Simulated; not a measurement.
# Ge2Mo (I4/mmm): single point with PBEsol

Aim: the single point of Ge2Mo with PBEsol.

All numbers are computed with an electronic-structure code; they aren't measurements. Logs are shortened: lines on timing, memory, paths and dates and some standing lists are left out, and cuts for length are marked.

### 1 The crystal as given

It takes space group I4/mmm (No. 139, tetragonal). Conventional cell: a = 3.320 Å, b = 3.320 Å, c = 8.186 Å, α = 90.00°, β = 90.00°, γ = 90.00°. Around Mo (site symmetry 4/mmm) lie 10 Ge at 2.70 to 2.77 Å. Around Ge (site symmetry 4mm) lie 5 Ge at 2.65 to 2.76 Å and 5 Mo at 2.70 to 2.77 Å.

The cell comes from a database or a generator and needn't be the stable form of this composition.

### 2 Single point, PBEsol

input.yaml

```yaml
crystal:
  lattice:
    - [-1.6600964644, 1.6600964644, 4.0931896642]
    - [1.6600964644, -1.6600964644, 4.0931896642]
    - [1.6600964644, 1.6600964644, -4.0931896642]
  atoms:
    - { symbol: Mo, position: [0.0, 0.0, 0.0] }
    - { symbol: Ge, position: [0.33832571, 0.33832571, 0.0] }
    - { symbol: Ge, position: [0.66167429, 0.66167429, 0.0] }
kpoints:
  mp_grid: { grid: [7, 7, 7] }
scf:
  occupations: { method: fermi_dirac, width: 0.03 }
hamiltonian:
  xc: pbesol
  pseudopotentials: { kind: all_electron, lapw: { basis_error: 0.002 } }
output:
  forces: true
  stress: true
  eigenvalues: true
```

Potentials or basis: all-electron LAPW, scalar-relativistic.

Run with:

```bash
$ dft run input.yaml --threads 2 --pin off --max-ram 8192MiB --backend cpu --events-out ev --progress --plain --runs-dir out
```

Log:

```text
Warning: RAYON_NUM_THREADS=2 ignored (pool sized by the plan → 2); use --threads N
LAPW: plane waves up to 7.913 Å⁻¹, error target 2.0e-3 eV per atom; small_component_spin mean_spin; Ge in spheres of 1.324 Å, 22 of its electrons in bands, Dirac shells []; Mo in spheres of 1.350 Å, 30 of its electrons in bands, Dirac shells [] (how accurate: hamiltonian.pseudopotentials.lapw.basis_error, Limitations)
Engine: dft, aarch64-unknown-linux-gnu
Pseudopotentials: kind: all_electron
Pseudopotential: Mo, LAPW, valence charge 30, lapw/all_electron/scalar/gaussian/Mo, Koelling and Harmon's equation, gaussian nucleus
Pseudopotential: Ge, LAPW, valence charge 22, lapw/all_electron/scalar/gaussian/Ge, Koelling and Harmon's equation, gaussian nucleus
Functional definition: PBEsol
  exchange = pbesol_x
  correlation = pbesol_c
Crystal: 3 atoms, lattice volume = 45.122 Å³
Basis set: ecut = 238.57856753999206 eV, 379 PW (Γ), FFT grids on a1+a3, a2+a3, a3, exchange–correlation at level 2
Bands: 45, of which v1, the nominal top of the filled ones, is band 37 counted from 1 (36 counted from 0)
Symmetry: 16 space group operations
Space group: I4/mmm (ITA 139), of the structure as read, at distance tolerance 3.6e-5 Å
k-points: 40 of 343
Non-local potential: Mo, projectors of the file, none
Non-local potential: Ge, projectors of the file, none
Initial density: superposition of atomic densities (chi_scale 0.1, normalization cell, long waves kept (reshape's long-wave potential 0.00 eV rms))
Initial wavefunctions: plane waves of lowest kinetic energy (no species holds an atomic orbital)
Functional: x = pbesol(κ = 0.804, μ = 0.12345679012345678), c = pbesol(β = 0.046)
iter 1 solved again at ethr=1.61e-3 eV; its pass at ethr=1.00e-1 eV (dr2=1.19e0 eV) is discarded
SCF iter   1: F=—  HF=-224270.503520 eV  |F-HF|=—  |Δ(HF+E_count)|=         —  Δρ=4.50e-2  dr2=1.20e0  ethr=1.61e-3  ⟨swp⟩=2.0  Hψ=10869  notcnv=0
preconditioner: auto → Kerker (q_TF=auto, 2.963 Å⁻¹)  [metal: Δε(μ)=0.057 eV  Ē_g=24.061 eV  σ=0.030 eV  W_gap=0.38  n_scr=14 (ndim 8)  ℏωp=35.0 eV  f_vac=0.000  D(μ)=1.28/eV (n_scr^D=10)]
SCF iter   2: F=—  HF=-224269.867585 eV  |F-HF|=—  |Δ(HF+E_count)|=   6.36e-1  Δρ=1.98e-2  dr2=3.66e-1  ethr=1.61e-3  ⟨swp⟩=2.1  Hψ=5468  notcnv=0
preconditioner: auto → none  [insulator: Δε(μ)=0.188 eV  Ē_g=21.301 eV  σ=0.030 eV  W_gap=0.62  n_scr=14 (ndim 8)  ℏωp=32.2 eV  f_vac=0.000  D(μ)=0.37/eV (n_scr^D=0)  ε∞_Penn≈3.3]
SCF iter   3: F=—  HF=-224269.722124 eV  |F-HF|=—  |Δ(HF+E_count)|=   1.45e-1  Δρ=1.08e-2  dr2=4.67e-2  ethr=4.95e-4  ⟨swp⟩=2.4  Hψ=5594  notcnv=0
SCF iter   4: F=—  HF=-224269.710828 eV  |F-HF|=—  |Δ(HF+E_count)|=         —  Δρ=3.37e-3  dr2=1.13e-2  ethr=6.30e-5  ⟨swp⟩=2.0  Hψ=5576  notcnv=0
the basis was enlarged: its passes take 123.1 KiB over the memory plan, 2 of 2 planned eigensolver slots
iter 5 solved again at ethr=4.56e-7 eV; its pass at ethr=1.53e-5 eV (dr2=3.38e-4 eV) is discarded
SCF iter   5: F=—  HF=-224269.705967 eV  |F-HF|=—  |Δ(HF+E_count)|=   4.86e-3  Δρ=6.03e-4  dr2=3.37e-4  ethr=4.56e-7  ⟨swp⟩=2.0  Hψ=8955  notcnv=0
SCF iter   6: F=—  HF=-224269.705808 eV  |F-HF|=—  |Δ(HF+E_count)|=   1.59e-4  Δρ=1.11e-4  dr2=3.54e-6  ethr=4.56e-7  ⟨swp⟩=2.0  Hψ=5266  notcnv=0
SCF iter   7: F=—  HF=-224269.705805 eV  |F-HF|=—  |Δ(HF+E_count)|=   2.11e-6  Δρ=3.51e-5  dr2=5.56e-7  ethr=4.78e-9  ⟨swp⟩=2.0  Hψ=5267  notcnv=0
SCF iter   8: F=-224269.705805 eV  HF=-224269.705805 eV  |F-HF|=6.49e-9  |Δ(HF+E_count)|=   8.11e-8  Δρ=4.70e-6  dr2=9.22e-9  ethr=7.52e-10  ⟨swp⟩=2.0  Hψ=5266  notcnv=0
SCF 1 converged in 8 iterations: F = -224269.705805 eV  dr2 = 9.22e-9
SCF converged after 8 iterations
Free energy (F): -224269.705805 eV
Harris-Foulkes:  -224269.705805 eV  (|F-HF|=6.49e-9)
Internal energy: -224269.704424 eV  (E = F + TS)
E sigma→0 (E₀):  -224269.705115 eV
Entropy (-TS):   -0.001381 eV (-0.460 meV/atom)
Fermi energy:    19.140525 eV
--- Per-component energies (eV) ---
  E_band       = -5880.835454
  E_kinetic    = 230637.056486
  E_xc         = -7571.654416
  E_electrostatic = -447335.106494  (all electrons and nuclei)
  E_smearing   = -0.001381  (= −TS)
  E_closure    = 0.000000  (closes the sum)
  E_atoms      = -224247.390819  (free atoms, spherical and without spin; not in F)
  Σ components = -224269.705805   (vs F -224269.705805, Δ=0.00e0)
  Basis errors (estimates in eV, not in F): energy 5.4e-4 per atom: plane waves 4.6e-4 (2.5e-4 summed), levels above the bands 1.2e-145, relativity 2.1e-8, radial functions 7.9e-5, core shells 2.3e-7; eigenvalues (radial functions only) 4.5e-6; not estimated: angular momenta, meshes, grids; target (lapw.basis_error) 2.0e-3; muffin-tin radii Ge 1.324 Å, Mo 1.350 Å
--- Forces (eV/Å), atoms counted from 1 ---
  atom   1  Mo    -0.00000000     0.00000000     0.00000000
  atom   2  Ge     0.00000000    -0.00000000    -0.03219134
  atom   3  Ge     0.00000000     0.00000000     0.03219134
  max |Σ_I F_I| component: 1.73e-18 eV/Å
--- Stress (GPa, compression-positive) ---
       -2.941424       0.000000       0.000000
        0.000000      -2.941424      -0.000000
        0.000000      -0.000000      -1.003861
  P = ⅓ Tr σ = -2.2956 GPa (-22.956 kbar)
--- Band table (eV; the first three rows and the last of 40) ---
  k-point 0: bands = ["-356.2127", "-356.2127", "-356.1959", "-198.3902", "-198.3705", "-198.3593", "-198.3504", "-198.3504", "-144.1876", "-144.1871", "-91.4999", "-91.4999", "-91.4992", "-91.4983", "-91.4983", "-91.4954", "-41.6109", "-15.7492", "-15.7125", "-15.7125", "-5.5365", "-5.5345", "-5.5175", "-5.4886", "-5.4886", "-5.4535", "-5.4484", "-5.4484", "-5.4479", "-5.4030", "5.5936", "13.2019", "14.4828", "16.5030", "16.8093", "16.8093", "19.5335", "21.9101", "22.7330", "22.7371", "22.7371", "24.0312", "24.0312", "24.2114", "27.7971"]
  k-point 1: bands = ["-356.2127", "-356.2127", "-356.1959", "-198.3902", "-198.3705", "-198.3593", "-198.3504", "-198.3504", "-144.1875", "-144.1871", "-91.4999", "-91.4996", "-91.4994", "-91.4983", "-91.4983", "-91.4954", "-41.6068", "-15.7437", "-15.7424", "-15.7406", "-5.5477", "-5.5225", "-5.5189", "-5.4968", "-5.4858", "-5.4598", "-5.4559", "-5.4428", "-5.4326", "-5.3960", "6.1739", "13.6688", "13.7012", "15.8028", "16.6355", "17.8840", "17.9536", "20.4946", "22.1425", "22.8044", "23.0273", "23.1533", "26.0081", "27.1832", "28.7370"]
  k-point 2: bands = ["-356.2127", "-356.2127", "-356.1959", "-198.3902", "-198.3705", "-198.3593", "-198.3504", "-198.3504", "-144.1875", "-144.1872", "-91.5000", "-91.4999", "-91.4989", "-91.4984", "-91.4982", "-91.4956", "-41.5975", "-15.8083", "-15.8034", "-15.7287", "-5.5764", "-5.5191", "-5.5117", "-5.5015", "-5.4682", "-5.4623", "-5.4589", "-5.4284", "-5.4253", "-5.3816", "7.7286", "13.0448", "13.8038", "14.2140", "16.6014", "17.1314", "17.4434", "21.5613", "22.3034", "22.4700", "22.6536", "22.8914", "24.0025", "26.7108", "32.0765"]
  k-point 39: bands = ["-356.2127", "-356.2127", "-356.1959", "-198.3902", "-198.3705", "-198.3593", "-198.3504", "-198.3504", "-144.1874", "-144.1873", "-91.5000", "-91.4999", "-91.4983", "-91.4982", "-91.4979", "-91.4965", "-41.6086", "-15.7560", "-15.7453", "-15.7095", "-5.5936", "-5.5435", "-5.5415", "-5.5329", "-5.5230", "-5.4427", "-5.4127", "-5.4075", "-5.4011", "-5.3814", "7.5671", "9.0126", "15.5063", "17.0607", "17.9939", "18.2241", "18.7302", "18.9354", "20.4910", "23.1217", "24.0140", "25.7485", "26.6852", "27.1113", "27.9062"]
```

It took 9.9 s on 2 threads of Arm Neoverse V1, shared host; peak memory 0.38 GiB.

Results:

* Free energy: -224269.7058 eV
* Pressure: -2.3 GPa
* Largest force: 0.032 eV/Å
* Band gap on the k mesh: none (metal or under the smearing width)

Forces in eV/Å, atoms in the order of the input:
```
Mo   0.000  0.000  0.000
Ge   0.000  0.000 -0.032
Ge   0.000  0.000  0.032
```

Levels at points of the mesh, in eV from the Fermi level:
| k point | band 34 | band 35 | band 36 | band 37 | band 38 | band 39 | band 40 | band 41 |
| --- | --- | --- | --- | --- | --- | --- | --- | --- |
| (0.00, 0.00, 0.00) | -2.64 | -2.33 | -2.33 | 0.39 | 2.77 | 3.59 | 3.60 | 3.60 |

Caveat: the k mesh is coarse (spacing up to 0.38 Å⁻¹), so the values aren't converged; the k mesh is thin for a metal, which can move the energy by tens of meV per atom.
